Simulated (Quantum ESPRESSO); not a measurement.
A calculation with Quantum ESPRESSO 7.5 of CrBr2 (native input, structure typed inline):

The input pw.in:

```
&CONTROL
  calculation = 'scf'
  prefix = 'pwscf'
  outdir = './tmp'
  pseudo_dir = './pseudo'
  tprnfor = .true.
  tstress = .true.
  disk_io = 'low'
/
&SYSTEM
  ibrav = 0
  celldm(1) = 8
  nat = 3
  ntyp = 2
  ecutwfc = 45
  ecutrho = 360
  nbnd = 24
  occupations = 'smearing'
  smearing = 'fd'
  degauss = 0.00367493
  nspin = 2
  starting_magnetization(1) = 0
  starting_magnetization(2) = 0.2143
/
&ELECTRONS
  conv_thr = 6d-10
  electron_maxstep = 120
  mixing_beta = 0.3
/
ATOMIC_SPECIES
Br    79.9040 br_pbesol_v1.4.uspp.F.UPF
Cr    51.9961 cr_pbesol_v1.5.uspp.F.UPF
CELL_PARAMETERS alat
  0.8845498546720  -0.4325240586408   0.0000000000000
  0.8845498546720   0.4325240586408   0.0000000000000
 -0.1716927205632   0.0000000000000   1.5273583845774
ATOMIC_POSITIONS crystal
Br     0.3542260000    0.3542260000    0.7667720000
Br     0.6457740000    0.6457740000    0.2332280000
Cr     0.0000000000    0.0000000000    0.0000000000
K_POINTS automatic
8 8 4 0 0 0
```

Contents of pp_density.in:

```
&INPUTPP
  prefix = 'pwscf'
  outdir = './tmp'
  filplot = 'density.dat'
  plot_num = 0
/
&PLOT
  nfile = 1
  filepp(1) = 'density.dat'
  iflag = 3
  output_format = 6
  fileout = 'density.cube'
/
```

The input pp_potential.in:

```
&INPUTPP
  prefix = 'pwscf'
  outdir = './tmp'
  filplot = 'potential.dat'
  plot_num = 11
/
&PLOT
  nfile = 1
  filepp(1) = 'potential.dat'
  iflag = 3
  output_format = 6
  fileout = 'potential.cube'
/
```

Contents of pp_spin.in:

```
&INPUTPP
  prefix = 'pwscf'
  outdir = './tmp'
  filplot = 'spin.dat'
  plot_num = 6
/
&PLOT
  nfile = 1
  filepp(1) = 'spin.dat'
  iflag = 3
  output_format = 6
  fileout = 'spin.cube'
/
```

Potentials or basis: GBRV 1.5 PBEsol.

Launch:

```bash
$ OMP_NUM_THREADS=1 mpirun -n 2 pw.x -nk 2 -in pw.in > pw.out
$ OMP_NUM_THREADS=1 mpirun -n 1 pp.x -in pp_density.in > pp_density.out
$ OMP_NUM_THREADS=1 mpirun -n 1 pp.x -in pp_potential.in > pp_potential.out
$ OMP_NUM_THREADS=1 mpirun -n 1 pp.x -in pp_spin.in > pp_spin.out
```

The cell is a database's computed one.

Q: Write the same calculation in another form: ASE script, structure from a POSCAR.

A: As run:

File run.py:

```python
import numpy as np
from ase.calculators.espresso import Espresso, EspressoProfile
from ase.io import read

atoms = read('POSCAR')
atoms.set_initial_magnetic_moments([0.0, 0.0, 3.0])

input_data = {
    'control': {'calculation': 'scf', 'prefix': 'pwscf', 'outdir': './tmp', 'tprnfor': True, 'tstress': True, 'disk_io': 'nowf'},
    'system': {'ecutwfc': 45.0, 'ecutrho': 360.0, 'nbnd': 24, 'occupations': 'smearing', 'smearing': 'fd', 'degauss': 0.00367493, 'nspin': 2},
    'electrons': {'conv_thr': 6e-10, 'electron_maxstep': 120, 'mixing_beta': 0.3},
}
pseudopotentials = {'Br': 'br_pbesol_v1.4.uspp.F.UPF', 'Cr': 'cr_pbesol_v1.5.uspp.F.UPF'}
profile = EspressoProfile(command='mpirun -n 2 pw.x -nk 2', pseudo_dir='pseudo')
dft = Espresso(profile=profile, input_data=input_data, pseudopotentials=pseudopotentials, kpts=(8, 8, 4), koffset=(0, 0, 0))
atoms.calc = dft

print(f'energy {atoms.get_potential_energy():.8f} eV')
print('forces (eV/A)')
print(np.round(atoms.get_forces(), 6))
print('stress (eV/A^3, Voigt)')
print(np.round(atoms.get_stress(), 8))
print(f'Fermi level {dft.get_fermi_level():.4f} eV')
```

POSCAR

```
CrBr2
1.0
    3.7446690000     -1.8310550000      0.0000000000
    3.7446690000      1.8310550000      0.0000000000
   -0.7268470000      0.0000000000      6.4659460000
Br Cr
2 1
Direct
    0.3542260000      0.3542260000      0.7667720000
    0.6457740000      0.6457740000      0.2332280000
    0.0000000000      0.0000000000      0.0000000000
```

Potentials or basis: GBRV 1.5 PBEsol.

Command:

```sh
$ OMP_NUM_THREADS=1 python run.py
```

Both were run:

|  | native input, structure typed inline | ASE script, structure from a POSCAR |
| --- | --- | --- |
| Pressure | -2.3 GPa | -2.3 GPa |
| Largest force | 0.382 eV/Å | 0.381 eV/Å |
| Band gap on the k mesh | 0.39 eV, indirect (least direct gap 0.60 eV) | 0.39 eV, indirect (least direct gap 0.60 eV) |
| Net moment | 4.00 μB per cell | 4.00 μB per cell |
| Absolute moment | 4.22 μB per cell | 4.22 μB per cell |
| Site moments | Br -0.02; Cr +3.51 μB | Br -0.02; Cr +3.51 μB |
| Valence electrons inside the program's atomic spheres | Br 4.83; Cr 12.10 | Br 4.83; Cr 12.10 |

Keys that steer only the numerical path or the files written may differ.

Caveat: this functional lacks dispersion, which binds the layers, so the pressure and a relaxed spacing across them are unreliable.

Timing: of two timed runs behind this (PBEsol single point; inputs of 3 atoms), the shorter needed 2.8 min of wall time and the longer 2.9 min, on 2 MPI ranks of Arm Neoverse V2 or Intel Xeon Platinum 8259CL (Skylake/Cascade Lake). The hosts were shared with other jobs.
